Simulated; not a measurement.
# Na₂H₆PtO₆ — ²³Na NMR of the central transition

Cell: a computed structure from the Materials Project (it need not be an observed phase).

```cif
data_Na2H6PtO6
_symmetry_space_group_name_H-M 'P-3'
_symmetry_Int_Tables_number 147
_cell_length_a 5.9177
_cell_length_b 5.9177
_cell_length_c 4.6162
_cell_angle_alpha 90.000
_cell_angle_beta 90.000
_cell_angle_gamma 120.000
loop_
_atom_site_label
_atom_site_type_symbol
_atom_site_symmetry_multiplicity
_atom_site_Wyckoff_symbol
_atom_site_fract_x
_atom_site_fract_y
_atom_site_fract_z
Na Na 2 d 0.6667 0.3333 0.9541
H H 6 g 0.1850 0.3246 0.5933
Pt Pt 1 a 0.0000 0.0000 0.0000
O O 6 g 0.2793 0.2947 0.7518
```

One atom of each set is listed.

Level of theory: DFT, r2SCAN, plane waves and PAW, scalar-relativistic, 500 eV cutoff, Γ-centred 5×5×5 k-points, Fermi–Dirac smearing 0.02 eV.

²³Na has I = 3/2 and Q = 104.0 mb (Pyykkö 2018); at 28.2 T its Larmor frequency is ν₀ = 317.8 MHz. Only the quadrupole interaction is simulated: positions count from each site's isotropic chemical shift, and J coupling is left out, as are shift anisotropy and dipolar coupling, which fast spinning averages.

Simulated pattern of one Na site (fast magic-angle spinning, Gaussian broadening 0.02 kHz):

(offset (kHz), height): (-0.6743, 0), (-0.6585, 0), (-0.6426, 3), (-0.6268, 4), (-0.6110, 5), (-0.5951, 5), (-0.5793, 5), (-0.5634, 5), (-0.5476, 5), (-0.5318, 5), (-0.5159, 5), (-0.5001, 5), (-0.4842, 5), (-0.4684, 6), (-0.4526, 6), (-0.4367, 6), (-0.4209, 14), (-0.4050, 65), (-0.3892, 72), (-0.3734, 50), (-0.3575, 42), (-0.3417, 38), (-0.3259, 36), (-0.3100, 34), (-0.2942, 34), (-0.2783, 33), (-0.2625, 33), (-0.2467, 33), (-0.2308, 34), (-0.2150, 35), (-0.1991, 36), (-0.1833, 38), (-0.1675, 41), (-0.1516, 45), (-0.1358, 52), (-0.1200, 66), (-0.1041, 100), (-0.0883, 67), (-0.0724, 6), (-0.0566, 0)

**Question.** Which |C_Q| and η does the pattern imply?

**Answer.** The pattern spans 0.554 kHz before broadening and its centre of gravity is at -0.259 kHz, which fixes P_Q; the places of the horns and steps fix η. That gives P_Q = 1.81 MHz, |C_Q| = 1.81 MHz and η = 0.00. The sign of C_Q can't be read from the pattern.

An axis of threefold or higher order runs through Na, so V_zz lies along it and η is zero.

At this cell the principal stresses reach 5 GPa in size with r2SCAN, which can matter for small gradients. The largest force is 0.6 eV/Å, so the atoms aren't at the calculated equilibrium and relaxing them would move these values.

The run took 23 s of wall time (23 s of CPU time) and 0.91 GiB at its peak, on 1 thread of Intel Xeon Platinum 8488C (Sapphire Rapids) (x86_64; 64 cores open to the job, memory cap 2.5 GiB, no GPU), a shared host with a load of 0.7 a core.
